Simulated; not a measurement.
# ZrO2: a point defect seen from the nuclei (La on a Zr site), part 3 of 3

Wanted: the field gradients around La on a Zr site in ZrO2, cell charge -1, before and after the neighbours move. The cell is a supercell built from a COD entry (perhaps calculated rather than measured). Planned: a single point, then a relaxation, then a check of lower_state_search with shift.

DFT, PBE, plane-wave PAW, default files, scalar-relativistic, as far as a step names no other.

## (4) Settings changed: scf.lower_state_search = light, kpoints.mp_grid.shift = [0.5, 0.5, 0.5]

Input file input.yaml:

```yaml
crystal:
  lattice:
    - [-5.9964618041, 5.2023, 5.2551587544]
    - [4.3009381959, -5.2023, 5.2551587544]
    - [5.9964618041, 5.2023, -5.2551587544]
  atoms:
    - { symbol: La, position: [0.12435, 0.2426, 0.15795] }
    - { symbol: Zr, position: [0.62435, 0.7426, 0.15795] }
    - { symbol: Zr, position: [0.62435, 0.2426, 0.65795] }
    - { symbol: Zr, position: [0.12435, 0.7426, 0.65795] }
    - { symbol: Zr, position: [0.41535, 0.5074, 0.63175] }
    - { symbol: Zr, position: [0.91535, 0.0074, 0.63175] }
    - { symbol: Zr, position: [0.91535, 0.5074, 0.13175] }
    - { symbol: Zr, position: [0.41535, 0.0074, 0.13175] }
    - { symbol: Zr, position: [0.87565, 0.7574, 0.84205] }
    - { symbol: Zr, position: [0.37565, 0.2574, 0.84205] }
    - { symbol: Zr, position: [0.37565, 0.7574, 0.34205] }
    - { symbol: Zr, position: [0.87565, 0.2574, 0.34205] }
    - { symbol: Zr, position: [0.58465, 0.4926, 0.36825] }
    - { symbol: Zr, position: [0.08465, 0.9926, 0.36825] }
    - { symbol: Zr, position: [0.08465, 0.4926, 0.86825] }
    - { symbol: Zr, position: [0.58465, 0.9926, 0.86825] }
    - { symbol: O, position: [0.61755, 0.4641, 0.60245] }
    - { symbol: O, position: [0.11755, 0.9641, 0.60245] }
    - { symbol: O, position: [0.11755, 0.4641, 0.10245] }
    - { symbol: O, position: [0.61755, 0.9641, 0.10245] }
    - { symbol: O, position: [0.13835, 0.2859, 0.40345] }
    - { symbol: O, position: [0.63835, 0.7859, 0.40345] }
    - { symbol: O, position: [0.63835, 0.2859, 0.90345] }
    - { symbol: O, position: [0.13835, 0.7859, 0.90345] }
    - { symbol: O, position: [0.38245, 0.5359, 0.39755] }
    - { symbol: O, position: [0.88245, 0.0359, 0.39755] }
    - { symbol: O, position: [0.88245, 0.5359, 0.89755] }
    - { symbol: O, position: [0.38245, 0.0359, 0.89755] }
    - { symbol: O, position: [0.86165, 0.7141, 0.59655] }
    - { symbol: O, position: [0.36165, 0.2141, 0.59655] }
    - { symbol: O, position: [0.36165, 0.7141, 0.09655] }
    - { symbol: O, position: [0.86165, 0.2141, 0.09655] }
    - { symbol: O, position: [0.3389, 0.20785, 0.20045] }
    - { symbol: O, position: [0.8389, 0.70785, 0.20045] }
    - { symbol: O, position: [0.8389, 0.20785, 0.70045] }
    - { symbol: O, position: [0.3389, 0.70785, 0.70045] }
    - { symbol: O, position: [0.4926, 0.54215, 0.88105] }
    - { symbol: O, position: [0.9926, 0.04215, 0.88105] }
    - { symbol: O, position: [0.9926, 0.54215, 0.38105] }
    - { symbol: O, position: [0.4926, 0.04215, 0.38105] }
    - { symbol: O, position: [0.6611, 0.79215, 0.79955] }
    - { symbol: O, position: [0.1611, 0.29215, 0.79955] }
    - { symbol: O, position: [0.1611, 0.79215, 0.29955] }
    - { symbol: O, position: [0.6611, 0.29215, 0.29955] }
    - { symbol: O, position: [0.5074, 0.45785, 0.11895] }
    - { symbol: O, position: [0.0074, 0.95785, 0.11895] }
    - { symbol: O, position: [0.0074, 0.45785, 0.61895] }
    - { symbol: O, position: [0.5074, 0.95785, 0.61895] }
total_charge: -1
kpoints:
  mp_grid: { grid: [3, 3, 3], shift: [0.5, 0.5, 0.5] }
scf:
  occupations: { method: fermi_dirac, width: 0.01 }
  lower_state_search: light
hamiltonian:
  xc: pbe
  pseudopotentials: { kind: paw }
output:
  forces: true
  stress: true
  populations: true
  efg:
    quadrupole_moments_barn: { La: 0.206, Zr: -0.176, O: -0.02558 }
    contact_densities: true
```

Started as:

```sh
$ dft run input.yaml --threads 4 --pin off --max-ram 8192MiB --backend cpu --events-out ev --progress --plain --runs-dir out
```

The program printed:

```text
Warning: RAYON_NUM_THREADS=4 ignored (pool sized by the plan → 4); use --threads N
La: projections on atomic orbitals take those of the free atom [Kr 4d10] 4f0 5s2 5p6 5d1 6s2, of charge +0.00 (hamiltonian.pseudopotentials.projection_atoms); the dataset's partial waves leave at most 1.9e-5 of an orbital's norm unspanned inside its sphere
Zr, La: output.efg is read without spin–orbit coupling, which moves field gradients at and beside such atoms by some per cent and up to a factor of two; PAW files take it under magnetization.noncollinear and magnetization.spin_orbit
Engine: dft, x86_64-unknown-linux-gnu
Pseudopotentials: kind: paw
Pseudopotential: La, paw, valence charge 11, recommended cutoff 420 eV (normal), La.paw
Pseudopotential: Zr, paw, valence charge 12, recommended cutoff 420 eV (normal), Zr.paw
Pseudopotential: O, paw, valence charge 6, recommended cutoff 420 eV (normal), O.paw
Functional definition: PBE
  parameter kappa = 0.804
  parameter beta = 0.06672455060314922
  exchange = pbe_x(kappa = kappa, mu = beta*pi^2/3)
  correlation = pbe_c(beta = beta)
Crystal: 48 atoms, lattice volume = 563.039 Å³
Basis set: ecut = 420 eV, 11017 PW (Γ), exchange–correlation on 128×120×128 points (8 copies of the dense FFT grid, shifted against one another)
Bands: 240, of which v1, the nominal top of the filled ones, is band 192 counted from 1 (191 counted from 0)
Symmetry: 1 space group operations
Space group: P1 (ITA 1), of the structure as read, at distance tolerance 8.3e-5 Å
k-points: 14 of 27 (time reversal used)
Non-local potential: La, projectors of the file, l = 0: 3, l = 1: 2, l = 2: 2, l = 3: 3
Non-local potential: Zr, projectors of the file, l = 0: 3, l = 1: 2, l = 2: 2, l = 3: 2
Non-local potential: O, projectors of the file, l = 0: 2, l = 1: 2, l = 2: 1
PAW form: soft (Blöchl's): semilocal exchange-correlation on the pseudo side does not see the compensation charge
PAW one-centre angular grid: La, 590 points (default); XC on 64 Gauss nodes
PAW one-centre angular grid: Zr, 590 points (default); XC on 64 Gauss nodes
PAW one-centre angular grid: O, 110 points (default); XC on 64 Gauss nodes
Initial density: superposition of atomic densities (neutral atoms scaled as one to the charged cell's electrons: chi_scale 0, normalization atom), corrected by the library's trained network
Initial wavefunctions: pseudopotential atomic-orbital guess
Functional: x = pbe(κ = 0.804, μ = 0.2195149727645171), c = pbe(β = 0.06672455060314922)
SCF iter   1: F=—  HF=-87233.252685 eV  |F-HF|=—  |Δ(HF+E_count)|=         —  Δρ=6.22e-3  dr2=1.49e-1  ethr=1.77e-3  ⟨swp⟩=5.0  Hψ=12161  notcnv=0  defer=448
preconditioner: auto → Resta (q_TF=auto, 2.560 Å⁻¹)  ε∞=4.2  [insulator: Δε(μ)=2.964 eV  Ē_g=16.581 eV  σ=0.010 eV  W_gap=1.00  n_scr=160 (ndim 8)  ℏωp=29.4 eV  f_vac=0.029  D(μ)=0.00/eV (n_scr^D=0)  ε∞_Penn≈4.2]
SCF iter   2: F=—  HF=-87233.225477 eV  |F-HF|=—  |Δ(HF+E_count)|=   2.72e-2  Δρ=2.54e-3  dr2=2.39e-2  ethr=3.88e-5  ⟨swp⟩=2.0  Hψ=5298  notcnv=0  defer=582
SCF iter   3: F=—  HF=-87233.225319 eV  |F-HF|=—  |Δ(HF+E_count)|=   1.58e-4  Δρ=1.24e-3  dr2=6.73e-3  ethr=6.22e-6  ⟨swp⟩=2.4  Hψ=5436  notcnv=0  defer=582
SCF iter   4: F=—  HF=-87233.226625 eV  |F-HF|=—  |Δ(HF+E_count)|=   1.31e-3  Δρ=2.83e-4  dr2=4.55e-4  ethr=1.75e-6  ⟨swp⟩=3.0  Hψ=5541  notcnv=0  defer=582
SCF iter   5: F=—  HF=-87233.226873 eV  |F-HF|=—  |Δ(HF+E_count)|=   2.47e-4  Δρ=2.61e-4  dr2=3.52e-4  ethr=1.18e-7  ⟨swp⟩=2.0  Hψ=4612  notcnv=0  defer=582
SCF iter   6: F=—  HF=-87233.226830 eV  |F-HF|=—  |Δ(HF+E_count)|=   4.29e-5  Δρ=4.58e-5  dr2=1.08e-5  ethr=9.17e-8  ⟨swp⟩=2.0  Hψ=4467  notcnv=0  defer=582
SCF iter   7: F=—  HF=-87233.226109 eV  |F-HF|=—  |Δ(HF+E_count)|=   7.21e-4  Δρ=1.63e-5  dr2=1.47e-6  ethr=2.80e-9  ⟨swp⟩=2.0  Hψ=5242  notcnv=0  defer=582
SCF iter   8: F=—  HF=-87233.226110 eV  |F-HF|=—  |Δ(HF+E_count)|=   6.15e-7  Δρ=1.07e-5  dr2=5.65e-7  ethr=3.82e-10  ⟨swp⟩=2.0  Hψ=4654  notcnv=0  defer=582
SCF iter   9: F=-87233.226110 eV  HF=-87233.226110 eV  |F-HF|=2.78e-8  |Δ(HF+E_count)|=   4.13e-9  Δρ=1.92e-6  dr2=1.99e-8  ethr=2.60e-11  ⟨swp⟩=12.2  Hψ=16054  notcnv=0
SCF 1 converged in 9 iterations: F = -87233.226110 eV  dr2 = 1.99e-8
SCF converged after 9 iterations
Free energy (F): -87233.226110 eV
Harris-Foulkes:  -87233.226110 eV  (|F-HF|=2.78e-8)
Internal energy: -87233.226110 eV  (E = F + TS)
E sigma→0 (E₀):  -87233.226110 eV
Fermi energy:    12.840600 eV
--- Per-component energies (eV) ---
[... 15 lines left out ...]
--- Forces (eV/Å), atoms counted from 1 ---
  atom   1  La     1.49600483    -0.96598832     1.48169686
  atom   2  Zr     0.07371380     0.17737837     0.15574519
  atom   3  Zr     0.00745779     0.07196117     0.13890721
  atom   4  Zr     0.03290749     0.04547007    -0.03142283
  atom   5  Zr    -0.40716351    -0.51255402    -0.13728839
  atom   6  Zr     0.30935444     0.69239743    -0.51690022
[... 42 lines left out ...]
  max |Σ_I F_I| component: 2.91e-5 eV/Å
--- Stress (GPa, compression-positive) ---
        9.701564      -0.441448       0.115793
       -0.441448      10.053083       0.186657
        0.115793       0.186657       9.091625
  P = ⅓ Tr σ = 9.6154 GPa (96.154 kbar)
--- PAW observables at the nuclei: V_zz in 10²¹ V/m², potentials from the cell's mean, atoms counted from 1 ---
  atom   1  La V_zz =   +12.402374   η = 0.0492   by run symmetry: allowed   C_q = +61.7769 MHz
            electrostatic potential = -9882.212073 V   contact ρ = 2247100.299050 e/Å³
  atom   2  Zr V_zz =    +5.102465   η = 0.2233   by run symmetry: allowed   C_q = -21.7144 MHz
            electrostatic potential = -5925.612191 V   contact ρ = 490528.279027 e/Å³
  atom   3  Zr V_zz =    +5.186541   η = 0.1943   by run symmetry: allowed   C_q = -22.0722 MHz
            electrostatic potential = -5925.613449 V   contact ρ = 490528.278650 e/Å³
  atom   4  Zr V_zz =    +5.167653   η = 0.2120   by run symmetry: allowed   C_q = -21.9918 MHz
            electrostatic potential = -5925.600262 V   contact ρ = 490528.243450 e/Å³
  atom   5  Zr V_zz =    +4.497661   η = 0.4715   by run symmetry: allowed   C_q = -19.1405 MHz
            electrostatic potential = -5925.744709 V   contact ρ = 490527.940665 e/Å³
  atom   6  Zr V_zz =    +4.906708   η = 0.4495   by run symmetry: allowed   C_q = -20.8813 MHz
            electrostatic potential = -5925.780299 V   contact ρ = 490528.115403 e/Å³
  atom   7  Zr V_zz =    +4.938372   η = 0.1989   by run symmetry: allowed   C_q = -21.0160 MHz
            electrostatic potential = -5925.754747 V   contact ρ = 490527.963484 e/Å³
  atom   8  Zr V_zz =    +5.439416   η = 0.1916   by run symmetry: allowed   C_q = -23.1483 MHz
            electrostatic potential = -5925.820206 V   contact ρ = 490527.761797 e/Å³
  atom   9  Zr V_zz =    +5.346750   η = 0.1088   by run symmetry: allowed   C_q = -22.7540 MHz
            electrostatic potential = -5925.836429 V   contact ρ = 490527.716172 e/Å³
  atom  10  Zr V_zz =    +5.129665   η = 0.2067   by run symmetry: allowed   C_q = -21.8301 MHz
            electrostatic potential = -5925.567678 V   contact ρ = 490528.238994 e/Å³
  atom  11  Zr V_zz =    +5.519375   η = 0.2010   by run symmetry: allowed   C_q = -23.4886 MHz
            electrostatic potential = -5925.773319 V   contact ρ = 490527.856502 e/Å³
  atom  12  Zr V_zz =    +5.228326   η = 0.4533   by run symmetry: allowed   C_q = -22.2500 MHz
            electrostatic potential = -5925.773059 V   contact ρ = 490527.947518 e/Å³
  atom  13  Zr V_zz =    +5.434074   η = 0.1553   by run symmetry: allowed   C_q = -23.1256 MHz
            electrostatic potential = -5925.806791 V   contact ρ = 490527.866444 e/Å³
  atom  14  Zr V_zz =    +5.417641   η = 0.0905   by run symmetry: allowed   C_q = -23.0556 MHz
            electrostatic potential = -5925.815161 V   contact ρ = 490527.663100 e/Å³
  atom  15  Zr V_zz =    +5.122372   η = 0.4184   by run symmetry: allowed   C_q = -21.7991 MHz
            electrostatic potential = -5925.696071 V   contact ρ = 490528.143537 e/Å³
  atom  16  Zr V_zz =    +5.486361   η = 0.3524   by run symmetry: allowed   C_q = -23.3481 MHz
            electrostatic potential = -5925.694100 V   contact ρ = 490528.053593 e/Å³
  atom  17  O  V_zz =    +1.142607   η = 0.6376   by run symmetry: allowed   C_q = -0.7067 MHz
            electrostatic potential = -627.582498 V   contact ρ = 2156.492053 e/Å³
  atom  18  O  V_zz =    +0.924912   η = 0.5477   by run symmetry: allowed   C_q = -0.5721 MHz
            electrostatic potential = -627.517335 V   contact ρ = 2156.483747 e/Å³
  atom  19  O  V_zz =    -2.878281   η = 0.3803   by run symmetry: allowed   C_q = +1.7803 MHz
            electrostatic potential = -628.344892 V   contact ρ = 2157.614193 e/Å³
  atom  20  O  V_zz =    +1.135801   η = 0.6287   by run symmetry: allowed   C_q = -0.7025 MHz
            electrostatic potential = -627.562474 V   contact ρ = 2156.481480 e/Å³
  atom  21  O  V_zz =    -2.983538   η = 0.2660   by run symmetry: allowed   C_q = +1.8454 MHz
            electrostatic potential = -628.237502 V   contact ρ = 2157.258219 e/Å³
  atom  22  O  V_zz =    +1.086091   η = 0.7772   by run symmetry: allowed   C_q = -0.6718 MHz
            electrostatic potential = -627.573697 V   contact ρ = 2156.494155 e/Å³
  atom  23  O  V_zz =    +1.126688   η = 0.4933   by run symmetry: allowed   C_q = -0.6969 MHz
            electrostatic potential = -627.524289 V   contact ρ = 2156.488067 e/Å³
  atom  24  O  V_zz =    +1.053176   η = 0.5272   by run symmetry: allowed   C_q = -0.6514 MHz
            electrostatic potential = -627.571856 V   contact ρ = 2156.521348 e/Å³
  atom  25  O  V_zz =    -3.659948   η = 0.2811   by run symmetry: allowed   C_q = +2.2638 MHz
            electrostatic potential = -628.150809 V   contact ρ = 2157.051018 e/Å³
  atom  26  O  V_zz =    +0.918314   η = 0.7452   by run symmetry: allowed   C_q = -0.5680 MHz
            electrostatic potential = -627.598042 V   contact ρ = 2156.508859 e/Å³
  atom  27  O  V_zz =    +1.125027   η = 0.2882   by run symmetry: allowed   C_q = -0.6959 MHz
            electrostatic potential = -627.595962 V   contact ρ = 2156.515118 e/Å³
  atom  28  O  V_zz =    +0.978290   η = 0.5615   by run symmetry: allowed   C_q = -0.6051 MHz
            electrostatic potential = -627.507614 V   contact ρ = 2156.497137 e/Å³
  atom  29  O  V_zz =    +1.114497   η = 0.3522   by run symmetry: allowed   C_q = -0.6893 MHz
            electrostatic potential = -627.633994 V   contact ρ = 2156.504346 e/Å³
  atom  30  O  V_zz =    +0.942632   η = 0.7004   by run symmetry: allowed   C_q = -0.5830 MHz
            electrostatic potential = -627.552221 V   contact ρ = 2156.482515 e/Å³
  atom  31  O  V_zz =    +1.028221   η = 0.9232   by run symmetry: allowed   C_q = -0.6360 MHz
            electrostatic potential = -627.572796 V   contact ρ = 2156.482360 e/Å³
  atom  32  O  V_zz =    -1.447064   η = 0.6470   by run symmetry: allowed   C_q = +0.8950 MHz
            electrostatic potential = -628.102693 V   contact ρ = 2157.505069 e/Å³
  atom  33  O  V_zz =    +1.414141   η = 0.6018   by run symmetry: allowed   C_q = -0.8747 MHz
            electrostatic potential = -628.937247 V   contact ρ = 2158.184742 e/Å³
  atom  34  O  V_zz =    +1.097557   η = 0.5158   by run symmetry: allowed   C_q = -0.6789 MHz
            electrostatic potential = -628.053679 V   contact ρ = 2156.789739 e/Å³
  atom  35  O  V_zz =    +1.132791   η = 0.6883   by run symmetry: allowed   C_q = -0.7007 MHz
            electrostatic potential = -628.020822 V   contact ρ = 2156.792577 e/Å³
  atom  36  O  V_zz =    +1.049166   η = 0.4979   by run symmetry: allowed   C_q = -0.6489 MHz
            electrostatic potential = -628.005712 V   contact ρ = 2156.796063 e/Å³
  atom  37  O  V_zz =    +0.968233   η = 0.6319   by run symmetry: allowed   C_q = -0.5989 MHz
            electrostatic potential = -627.980491 V   contact ρ = 2156.790759 e/Å³
  atom  38  O  V_zz =    -2.640586   η = 0.5849   by run symmetry: allowed   C_q = +1.6333 MHz
            electrostatic potential = -628.900001 V   contact ρ = 2158.192790 e/Å³
  atom  39  O  V_zz =    +1.107657   η = 0.5924   by run symmetry: allowed   C_q = -0.6851 MHz
            electrostatic potential = -628.045670 V   contact ρ = 2156.787968 e/Å³
  atom  40  O  V_zz =    +1.075766   η = 0.6082   by run symmetry: allowed   C_q = -0.6654 MHz
            electrostatic potential = -628.044770 V   contact ρ = 2156.787482 e/Å³
  atom  41  O  V_zz =    +1.107066   η = 0.6790   by run symmetry: allowed   C_q = -0.6847 MHz
            electrostatic potential = -628.090290 V   contact ρ = 2156.809385 e/Å³
  atom  42  O  V_zz =    +1.148097   η = 0.6073   by run symmetry: allowed   C_q = -0.7101 MHz
            electrostatic potential = -628.004580 V   contact ρ = 2156.791579 e/Å³
  atom  43  O  V_zz =    +1.132635   η = 0.7313   by run symmetry: allowed   C_q = -0.7006 MHz
            electrostatic potential = -628.126379 V   contact ρ = 2156.789215 e/Å³
  atom  44  O  V_zz =    +0.724982   η = 0.7778   by run symmetry: allowed   C_q = -0.4484 MHz
            electrostatic potential = -628.123304 V   contact ρ = 2156.788518 e/Å³
  atom  45  O  V_zz =    +1.050460   η = 0.5938   by run symmetry: allowed   C_q = -0.6497 MHz
            electrostatic potential = -628.011038 V   contact ρ = 2156.792847 e/Å³
  atom  46  O  V_zz =    -2.918785   η = 0.5646   by run symmetry: allowed   C_q = +1.8053 MHz
            electrostatic potential = -628.681529 V   contact ρ = 2157.611587 e/Å³
  atom  47  O  V_zz =    +0.970112   η = 0.7476   by run symmetry: allowed   C_q = -0.6000 MHz
            electrostatic potential = -628.038701 V   contact ρ = 2156.807193 e/Å³
  atom  48  O  V_zz =    +1.002627   η = 0.5962   by run symmetry: allowed   C_q = -0.6201 MHz
            electrostatic potential = -628.019831 V   contact ρ = 2156.791330 e/Å³
--- Band table (eV; the first three rows and the last of 14) ---
[... 4 lines left out ...]
--- Löwdin populations: 48 sites ---
  site symbol       q [e]
[... 48 lines left out ...]
  spilling = 0.004100 (of n_electrons = 384.000000)
```

Wall time 65 s (4 threads of AMD EPYC 9R14 (Zen 4), shared host); peak memory 3.5 GiB.

State: gap on the mesh 2.98 eV, largest force 5.944 eV/Å, pressure 9.6 GPa.

Against step 2 (V_zz in 10²¹ V/m²; 11 of 48 rows, with the four largest changes of size):

```tsv
site	atoms	V_zz, PBE	V_zz, new settings	η, PBE	η, new settings
La	1	12.40	12.40	0.05	0.05
O33	33	1.41	1.41	0.60	0.60
O38	38	-2.64	-2.64	0.59	0.58
O19	19	-2.88	-2.88	0.38	0.38
O46	46	-2.92	-2.92	0.56	0.56
O21	21	-2.98	-2.98	0.27	0.27
O32	32	-1.45	-1.45	0.65	0.65
O25	25	-3.66	-3.66	0.28	0.28
Zr9	9	5.35	5.35	0.11	0.11
O30	30	0.94	0.94	0.70	0.70
O27	27	1.12	1.13	0.29	0.29
```

The sizes of the gradients above 0.15 moved by less than 0.1 % at any site. The free energy stayed within 0.1 meV/atom.

## (5) Spectra that follow from step 3

⁹¹Zr (I = 5/2, Q = -176.0 mb) at 23.5 T, Larmor frequency 93.4 MHz. Second-order quadrupolar shifts of the central transition; chemical shifts are not computed, so all sites share one zero.

```tsv
site	count	C_Q (MHz)	η	ν_Q (MHz)	δ_QIS (ppm)
Zr9	1	-27.1	0.65	4.07	-576.8
Zr14	1	-35.1	0.54	5.26	-927.4
Zr2	1	-25.7	0.65	3.86	-519.7
```

⁹¹Zr central transition, static powder:

(kHz, intensity): (-428.4, 1), (-377.8, 11), (-327.2, 12), (-276.6, 17), (-226.0, 46), (-175.4, 61), (-124.8, 78), (-74.1, 97), (-23.5, 100), (27.1, 98), (77.7, 68), (128.3, 28), (178.9, 10), (229.5, 1)

## (6) Summary of results

This closing draws on all 3 parts.

| quantity | value |
| --- | --- |
| state (step 3) | gap on the mesh 3.71 eV, largest force 0.028 eV/Å, pressure 7.3 GPa |
| V_zz by site, step 3 (10²¹ V/m²) | La 13.96, O38 -2.74, O33 -1.08, O19 -2.58, O32 -1.25, O46 1.77, O21 -1.74, O25 -3.05, … |
| largest C_Q in size, step 3 | 69.5 MHz, ¹³⁹La at La |
| step 3 (ions relaxed) against step 2 | 20 % in the median, 67 % at the site that moves most (small gradients counted from 0.15; Zr6, 4.91 to -8.20), with a change of sign at O33, O46, Zr12 and others |
| step 4 (scf.lower_state_search = light, kpoints.mp_grid.shift = [0.5, 0.5, 0.5]) against step 2, before relaxation | less than 0.1 % at any site |

Site La (7 O at 2.24–2.44 Å) carries the largest gradient. The runs allow no spin. Moves of at most 0.35 Å on relaxation changed gradients by up to 67 % in size at the worst site (20 % in the median) (gradients over 0.15 counted), so at some sites the starting positions were a poor guide. At 23.5 T the ⁹¹Zr line of the largest coupling listed spans about 610 kHz, too broad for magic-angle spinning to narrow; it calls for wide-line methods. The defect repeats with the cell of 48 atoms, so it feels its images: sites between two images don't show the values beside a lone defect, and zeros or small values of η there can come from the images' arrangement. O and Zr carry a gradient in the pure host already, so the values there aren't the defect's effect alone. A uniform background compensates the cell's charge. The cell keeps the host's lattice, where the PBE pressure is 7 GPa (in a charged cell this depends on the convention for the mean potential). The gap, too, lacks spin–orbit coupling.

These are semilocal Kohn-Sham gaps, which aren't the measured quantity. Such gaps usually fall short of the measured ones.
